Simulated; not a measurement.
How much do the gradients of RbLa2TaTi2O10 depend on the method?

Cell: a Materials Project structure (computed, not necessarily an observed phase), atoms as given.

Space group Cm (No. 8); a = 5.4809, b = 5.4868, c = 15.4924 Å, β = 90.55°.

| site | Wyckoff | site symmetry | x | y | z |
| --- | --- | --- | --- | --- | --- |
| Rb | 2a | m | 0.5000 | 0.0000 | 0.5075 |
| La2 | 2a | m | 0.5068 | 0.0000 | 0.8425 |
| La3 | 2a | m | 0.5006 | 0.0000 | 0.1306 |
| Ti4 | 2a | m | 0.9847 | 0.0000 | 0.9980 |
| Ti5 | 2a | m | 0.0003 | 0.0000 | 0.7093 |
| Ta | 2a | m | 0.9997 | 0.0000 | 0.2843 |
| O7 | 2a | m | 0.9898 | 0.0000 | 0.8776 |
| O8 | 2a | m | 0.9881 | 0.0000 | 0.1316 |
| O9 | 4b | 1 | 0.2498 | 0.7505 | 0.7468 |
| O11 | 4b | 1 | 0.7473 | 0.2496 | 0.2539 |
| O13 | 2a | m | 0.9990 | 0.0000 | 0.5998 |
| O14 | 2a | m | 0.0019 | 0.0000 | 0.4003 |
| O15 | 4b | 1 | 0.7110 | 0.2374 | 0.0085 |

One atom of each set is listed; the run and its k-mesh use a cell of 16 atoms with edges of 3.88, 3.88, 15.49 Å.

First run. Computed with an electronic-structure code: DFT, PBE, plane waves and PAW, scalar-relativistic, 420 eV cutoff, Γ-centred 6×6×2 k-points, Fermi–Dirac smearing 0.02 eV.

| site | V_zz (10²¹ V/m²) | η |
| --- | --- | --- |
| Rb | 1.65 | 0.06 |
| La2 | 6.88 | 0.19 |
| La3 | 5.49 | 0.70 |
| Ti4 | -1.38 | 0.72 |
| Ti5 | -2.75 | 0.01 |
| Ta | -4.12 | 0.08 |
| O7 | -1.98 | 0.08 |
| O8 | 0.39 | 0.34 |
| O9 | 2.33 | 0.56 |
| O11 | 2.54 | 0.78 |
| O13 | -2.23 | 0.00 |
| O14 | -4.11 | 0.00 |
| O15 | 0.79 | 0.75 |

Second run. The same atoms and settings, except that the functional is r2SCAN and the cutoff is 500 eV.

Q: Given the first result, estimate the second.

A: 

```
site   V_zz     η  change of V_zz
  Rb   1.82  0.05           +0.17
 La2   6.96  0.20           +0.08
 La3   5.54  0.76           +0.05
 Ti4  -1.35  0.73           +0.03
 Ti5  -2.29  0.02           +0.46
  Ta  -2.32  0.15           +1.80
  O7  -1.75  0.10           +0.23
  O8   0.51  0.18           +0.12
  O9   2.35  0.45           +0.02
 O11   2.68  0.71           +0.14
 O13  -1.96  0.00           +0.27
 O14  -4.04  0.00           +0.07
 O15   0.97  0.60           +0.18
```

The largest change of V_zz is on Ta, from -4.12 to -2.32. In per cent, |V_zz| changes by +10 on Rb, +1 on La, -17 to -2 on Ti, -44 on Ta, -12 to +22 on O (all sites that start above 0.5). Where |V_zz| stays above 0.1, η moves most on O8, from 0.34 to 0.18.

Without spin–orbit coupling the gradients at and beside Ta can be off by some per cent, at some sites by more. With these PAW files V_zz is typically within 2 to 3 % of all-electron values, but misses above 10 % occur on Ta.
For the first run: The largest force is 0.5 eV/Å, so the atoms aren't at the calculated equilibrium and relaxing them would move these values.
For the second run: At this cell the principal stresses reach 5 GPa in size with r2SCAN, which can matter for small gradients. The largest force is 1.1 eV/Å, so the atoms aren't at the calculated equilibrium and relaxing them would move these values.

Of two timed runs behind this (inputs of 16 atoms), the shorter needed 48 s of wall time and the longer 97 s, on one thread of Intel Xeon Platinum 8488C (Sapphire Rapids). Launch command: `dft run input.yaml --threads 1 --pin off --max-ram 2560MiB --backend cpu --events-out ev --progress --plain --runs-dir out`. The hosts were shared, so the times are rough. The program was a development build.
